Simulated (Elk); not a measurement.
# Compton profiles of CaPd (Pm-3m)

```yaml
crystal:
  lattice:
    - [3.50569, 0.00000, 0.00000]
    - [0.00000, 3.50569, 0.00000]
    - [0.00000, 0.00000, 3.50569]
  atoms:
    - { symbol: Ca, position: [0.00000, 0.00000, 0.00000] }
    - { symbol: Pd, position: [0.50000, 0.50000, 0.50000] }
```

Conventional cell: a = 3.506 Å, b = 3.506 Å, c = 3.506 Å, α = 90.00°, β = 90.00°, γ = 90.00°. Ca (atom 1) has 8 Pd at 3.04 Å as nearest neighbours. Pd (atom 2) has 8 Ca at 3.04 Å as nearest neighbours.

Level of theory, where no other is named: PBEsol, all-electron APW+lo in Elk 11.2.3 with local patches, scalar-relativistic. k mesh 8×8×8, Fermi-Dirac smearing of 0.054 eV, RKmax 7.5. Cell and positions are as listed in the database, not relaxed. This phase needn't be the one found at ambient conditions.

The momentum density of the 28 electrons in bands (cores left out) is summed up to 8 bohr⁻¹ and integrated over planes: J(p) = ∬ ρ(p) d²p⊥, in electrons a cell per bohr⁻¹, impulse approximation, no correlation correction.

Q: What are the directional profiles (Cartesian directions)?

A: 

```csv
p (bohr⁻¹),J[100],J[110],J[111]
0.00,10.065,10.291,10.311
0.25,9.803,9.762,9.771
0.50,8.432,8.444,8.437
0.75,7.185,7.119,7.116
1.00,5.886,5.882,5.765
1.25,4.514,4.504,4.588
1.50,3.339,3.374,3.395
1.75,2.473,2.476,2.437
2.00,1.817,1.782,1.768
2.25,1.292,1.284,1.289
2.50,0.863,0.899,0.925
2.75,0.629,0.632,0.626
3.00,0.462,0.460,0.453
3.25,0.347,0.338,0.337
3.50,0.254,0.260,0.264
3.75,0.203,0.206,0.204
4.00,0.168,0.167,0.166
```

Q: How many electrons have |p| along the first direction under 4 bohr⁻¹?

A: Twice the area under J[100] is 26.31 (the cutoff trims the planes, and the coarse grid in p adds an error of a per cent or so) of 28; the rest lies at higher momentum, in the tails that orthogonality to the cores and any tightly bound shells give, or beyond the cutoff.

Keep in mind: this read-out of Elk was held against a second program or published values on a few crystals only; momentum cutoff trims the tails of tight shells; anisotropy of a metal carries mesh noise.

The Elk run behind this (2 atoms in its input, one SCF iteration) took 61 s on one thread of Arm Neoverse V1. Launch command: `OMP_NUM_THREADS=1 elk`. The host was shared with other jobs.
